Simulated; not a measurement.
Computed with DFT r2SCAN, scalar-relativistic, plane waves, PAW. All cells share a 500 eV cutoff and Γ-centred k meshes spaced at most 0.3 Å⁻¹ (0.19 for metals, 2π included).

Temperature and zero-point effects are left out. Only the structures computed here compete, so a lower one can exist. For metals, differences of a few meV/atom aren't resolved. No run is spin-polarised.

14 distinct structures were compared, and only named types are asked about.

Question: Which is lower for Al, the samarium (9R) or the beta-tin structure, and by how much?

Answer: The samarium (9R) structure, by 344 meV/atom. It takes 16.0 Å³/atom against 18.8.

Question: Which is lower for Al, the beta-tin or the bcc structure, and by how much?

Answer: The bcc structure, by 255 meV/atom. It takes 16.2 Å³/atom against 18.8.

Question: Which is lower for Al, the beta-tin or the alpha-gallium structure, and by how much?

Answer: The alpha-gallium structure, by 168 meV/atom. It takes 20.3 Å³/atom against 18.8.

Time and hardware: 27 of the runs behind this (r2SCAN cell relaxation) took 2.4 s to 3.2 min of wall time each (median 32 s), on 1 to 8 threads of various AMD EPYC, Arm Neoverse and Intel Xeon processors (where recorded). Some hosts were shared, and the program was a development build.
